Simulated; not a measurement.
K: one input, then a changed one

Structure from Materials Project entry mp-58 (possibly hypothetical), not relaxed further. The listed cell was then made from it by scaling, straining or moving an atom.

First run: DFT, PBE, all-electron LAPW, scalar-relativistic.

Command: `dft run input.yaml --threads 1 --pin off --max-ram 2048MiB --backend cpu --events-out ev --progress --plain --runs-dir out` The run took 2 s on 1 thread of Arm Neoverse V1, on a shared host.

```yaml
crystal:
  lattice:
    - [-2.661100554, 2.661100554, 2.661100554]
    - [2.661100554, -2.661100554, 2.661100554]
    - [2.661100554, 2.661100554, -2.661100554]
  atoms:
    - { symbol: K, position: [0.0, 0.0, 0.0] }
kpoints:
  mp_grid: { grid: [10, 10, 10] }
scf:
  occupations: { method: fermi_dirac, width: 0.05 }
hamiltonian:
  xc: pbe
  pseudopotentials: { kind: all_electron, lapw: { basis_error: 0.0005 } }
output:
  forces: true
  stress: true
  eigenvalues: true
```

Result: converged; pressure -0.07 GPa; 7 SCF iterations.

The input is then changed:

```diff
@@ -7,5 +7,5 @@
     - { symbol: K, position: [0.0, 0.0, 0.0] }
 kpoints:
-  mp_grid: { grid: [10, 10, 10] }
+  mp_grid: { grid: [3, 3, 3] }
 scf:
   occupations: { method: fermi_dirac, width: 0.05 }
```

(1) What does the second run give?

Results:

(1) It converged; energy at zero smearing -93.8 meV/atom from the first run; pressure -0.18 GPa; 5 SCF iterations.
